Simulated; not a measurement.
## Calculated Lu-175 nuclear quadrupole resonance for K₃LuSi₂O₇

Cell: a Materials Project structure (computed, not necessarily an observed phase), atoms as given.

```cif
data_K3LuSi2O7
_symmetry_space_group_name_H-M 'P6_3/mmc'
_symmetry_Int_Tables_number 194
_cell_length_a 5.7652
_cell_length_b 5.7652
_cell_length_c 14.0642
_cell_angle_alpha 90.000
_cell_angle_beta 90.000
_cell_angle_gamma 120.000
loop_
_atom_site_label
_atom_site_type_symbol
_atom_site_symmetry_multiplicity
_atom_site_Wyckoff_symbol
_atom_site_fract_x
_atom_site_fract_y
_atom_site_fract_z
K1 K 4 f 0.3333 0.6667 0.4084
K5 K 2 b 0.0000 0.0000 0.2500
Lu Lu 2 a 0.0000 0.0000 0.5000
Si Si 4 f 0.3333 0.6667 0.8687
O13 O 12 k 0.3549 0.1775 0.0948
O23 O 2 d 0.3333 0.6667 0.7500
```

One atom of each set is listed.

All values are calculated (DFT, PBE, plane waves and PAW, scalar-relativistic, 420 eV cutoff, Γ-centred 5×5×2 k-points, Fermi–Dirac smearing 0.02 eV), not measured.

Lu-175: I = 7/2, Q = 3490 mb (year-2017 value). Static lattice, zero field.

(1) The simulated lines lie at 14.3, 28.6, 42.9 MHz. What are |C_Q|, η and |V_zz| at Lu?

Results:

(1) For I = 7/2 and η = 0 the lines are |C_Q|/14 times 1, 2 and 3; η shifts the lowest up most. Here |C_Q| = 200 MHz, η = 0.00 and |V_zz| = 2.37 × 10²¹ V/m². The calculation gives V_zz negative; the lines don't show the sign. The site has 6 O at 2.22 Å.

An axis of threefold or higher order runs through Lu, so V_zz lies along it and η is zero.

Without spin–orbit coupling the gradients at and beside Lu can be off by some per cent, at some sites by more.

Hardware: 1 thread of Arm Neoverse V2 (aarch64; 8 cores open to the job, memory cap 2.5 GiB, no GPU), a shared host with a load of 0.3 a core. Wall time 47 s, CPU time 46 s, peak memory 0.93 GiB.
